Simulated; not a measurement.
The system is InTe.

```
Te In
1.0
     0.00000    3.08000    3.08000
     3.08000    0.00000    3.08000
     3.08000    3.08000    0.00000
Te In
1 1
Direct
  0.50000 0.50000 0.50000
  0.00000 0.00000 0.00000
```

```yaml
Program: an electronic-structure code
Task: relaxation of cell and atoms
Functional: HF
Potentials_or_basis: built-in PAW
Cutoff: "420 eV (not typed: the program's choice for these potentials)"
k_mesh: 4 × 4 × 4
Occupations: fermi-dirac, width 0.05 eV
Spin: no spin polarisation
```

At the start: volume 29.22 Å³/atom.

**Question.** How do energy, volume and symmetry change on relaxing?

**Answer.** It ends after 5 steps and the volume is 32.18 Å³/atom (+10.1 %); space group Fm-3m (No. 225, to 0.05 Å).

The path:
```tsv
step	energy change (eV)	largest force (eV/Å)	volume (Å³)
1	0.0000	0.0000	58.44
2	-0.0671	0.0000	67.41
3	-0.0855	0.0000	64.87
4	-0.0863	0.0000	64.36
5	-0.0888	0.0000	64.36
```

Final structure:
```
Te In
1.0
     0.00000    3.18077    3.18077
     3.18077    0.00000    3.18077
     3.18077    3.18077    0.00000
Te In
1 1
Direct
  0.50000 0.50000 0.50000
  0.00000 0.00000 0.00000
```

Caveat: the k mesh is coarse (spacing up to 0.44 Å⁻¹), so the values aren't converged, least of all with exact exchange; the plane-wave basis is chosen anew once the cell has moved, so the energies of steps on either side of that aren't comparable; the volume moved by +10 % from the deposited cell, more than functionals usually miss; the PAW data sets come from PBE, with cores solved anew for the run's functional, which leaves a small shift of forces and pressure.

The HF cell relaxation behind this (2 atoms in its input) took 52 s of wall time on 2 threads of Intel Xeon 6975P-C (Granite Rapids), with a peak memory of 0.89 GiB. Command: `dft run input.yaml --threads 2 --pin off --max-ram 5632MiB --backend cpu --events-out ev --progress --plain --runs-dir out`. The host was shared, so the time is rough. The program was a development build.
